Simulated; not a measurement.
Input and command of a plane-wave DFT calculation:

```yaml
crystal:
  lattice:
    - [-2.7205, 5.4765, 4.0845]
    - [2.7205, -5.4765, 4.0845]
    - [2.7205, 5.4765, -4.0845]
  atoms:
    - { symbol: Ti, position: [0.75, 0.75, 0.0] }
    - { symbol: Ti, position: [0.25, 0.25, 0.0] }
    - { symbol: Ti, position: [0.858, 0.71, 0.568] }
    - { symbol: Ti, position: [0.142, 0.29, 0.432] }
    - { symbol: Ti, position: [0.358, 0.79, 0.148] }
    - { symbol: Ti, position: [0.642, 0.21, 0.852] }
    - { symbol: Pt, position: [0.508, 0.75, 0.758] }
    - { symbol: Pt, position: [0.992, 0.75, 0.242] }
    - { symbol: Pt, position: [0.492, 0.25, 0.242] }
    - { symbol: Pt, position: [0.008, 0.25, 0.758] }
    - { symbol: Pt, position: [0.895, 0.266, 0.161] }
    - { symbol: Pt, position: [0.105, 0.734, 0.839] }
    - { symbol: Pt, position: [0.395, 0.234, 0.629] }
    - { symbol: Pt, position: [0.605, 0.766, 0.371] }
    - { symbol: Pt, position: [0.25, 0.75, 0.5] }
    - { symbol: Pt, position: [0.75, 0.25, 0.5] }
basis:
  ecutwfc: 420
kpoints:
  mp_grid: { grid: [4, 4, 4] }
hamiltonian:
  xc: pbe
scf:
  occupations: { method: gaussian, width: 0.1 }
  lower_state_search: "off"
output:
  forces: true
  stress: true
  eigenvalues: true
```

```bash
dft run input.yaml --threads 4 --pin off --max-ram 8192MiB --backend cpu --events-out ev --progress --plain --runs-dir out
```

Processor: AMD EPYC 7R43 64-Core Processor (Zen 3), 4 threads, on a host shared with other jobs.

**Question.** Estimate time, memory and problem size.

**Answer.** About 14 s on 4 threads of AMD EPYC 7R43 64-Core Processor (Zen 3) (shared host), peak memory 1.4 GiB. It solves 152 bands at 18 k points (the mesh reduced by the symmetry that the task leaves, which can be less than the crystal's) with about 4771 plane waves, in 7 SCF iterations.
